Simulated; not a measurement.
# MgScAlO4: the band gap up the ladder of functionals

One table from this session's results is given with a row withheld; the runs are named, their logs left out.

Code: an electronic-structure code. PAW datasets, plane waves. Calculated at 0 K for a non-magnetic cell.

## The system as given

The cell was relaxed beforehand with r2SCAN.

It is trigonal, R3m (No. 160); conventional cell a = 3.240 Å, c = 24.817 Å, 10.75 Å³ an atom. Mg has 4 O at 1.95–1.98 Å; Sc has 6 O at 2.13 Å; Al has 5 O at 1.85–1.87 Å; O has 3 Al at 1.87 Å; O has 1 Al at 1.86 Å and 3 Mg at 1.95 Å.

Coordinates:

Space group R3m:H (No. 160). a = 3.240 Å, b = 3.240 Å, c = 24.817 Å, α = 90.00°, β = 90.00°, γ = 120.00°
```csv
atom,site,symmetry,x,y,z
Mg,3a,3m,0.0000,0.0000,0.2170
Sc,3a,3m,0.0000,0.0000,0.0045
Al,3a,3m,0.6667,0.3333,0.1202
O,3a,3m,0.0000,0.0000,0.1210
O,3a,3m,0.6667,0.3333,0.1953
O,3a,3m,0.0000,0.0000,0.2967
O,3a,3m,0.6667,0.3333,0.0457
```

Set-up of the first run:

input.yaml

```yaml
crystal:
  lattice:
    - [1.6201792143, 0.9354109055, 8.2724737708]
    - [-1.6201792143, 0.9354109055, 8.2724737708]
    - [0.0, -1.8708218111, 8.2724737708]
  atoms:
    - { symbol: Mg, position: [0.7830265618, 0.7830265618, 0.7830265618] }
    - { symbol: Sc, position: [0.9955489421, 0.9955489421, 0.9955489421] }
    - { symbol: Al, position: [0.213163277, 0.213163277, 0.213163277] }
    - { symbol: O, position: [0.8789868635, 0.8789868635, 0.8789868635] }
    - { symbol: O, position: [0.1380388338, 0.1380388338, 0.1380388338] }
    - { symbol: O, position: [0.7033314272, 0.7033314272, 0.7033314272] }
    - { symbol: O, position: [0.2876007546, 0.2876007546, 0.2876007546] }
kpoints:
  mp_grid: { grid: [10, 10, 10] }
  band_path:
    path:
      - [[0.0, 0.0, 0.0], [-0.5, -0.5, -0.5], [-0.5, -0.1751906541035, -0.8248093458965]]
      - [[-0.1751906541035, 0.1751906541035, -0.5], [9.652797316071e-16, 1.283335199753e-15, -0.5], [0.0, 0.0, 0.0], [8.239387481191e-16, 0.3375953270518, -0.3375953270518]]
      - [[-0.3375953270518, 1.366442953141e-15, -0.6624046729482], [-0.5, 7.493422170548e-16, -0.5], [0.0, 0.0, 0.0]]
    npoints: 10
hamiltonian:
  xc: pbe
scf:
  occupations: { method: fermi_dirac, width: 0.02 }
  n_extra_bands: 5
output:
  forces: true
  stress: true
  eigenvalues: true
```

Started as:

```bash
$ dft run input.yaml --threads 4 --pin off --max-ram 9216MiB --backend cpu --events-out ev --progress --plain --runs-dir out
```

Among the steps run: PBE bands along the symmetry lines; r2SCAN at the same geometry; Single point with HSE06; Single point with PBE0; Single point with LDA.

One of the session's tables, all rows but one given; the rest of the session is left out.

| level | gap (eV) |
| --- | --- |
| PBE | 4.42 |
| r2SCAN | 5.07 |
| HSE06 | 6.11 |
| PBE0 | 6.85 |
| LDA | ? |

Estimate the missing values for LDA.

As computed: gap (eV): 4.29. In the column «gap (eV)» it is the lowest.

Meshes: PBE 10×10×10, r2SCAN 10×10×10, HSE06 6×6×6, PBE0 6×6×6, LDA 10×10×10

The gap runs from 4.29 eV (LDA) to 6.85 eV (PBE0). Against HSE06, PBE is short by 1.69 eV, at 72 % of it, and r2SCAN 83 %. PBE0 lies 0.73 eV above HSE06, which differs from it by screening the long-range exchange.

To keep in mind: Warnings in the runs' records: stress scf threshold loose, stress exchange threshold loose.

Wall-clock times with 7 atoms in the input: LDA single point, 13 s; PBE band structure, 16 s; r2SCAN single point, 31 s; HSE06 single point, 5.8 min; PBE0 single point, 6.4 min. They ran on 4 threads of Arm Neoverse N1. The times give a sense of scale, and aren't a controlled comparison. The hosts were shared, and the program was a development build.
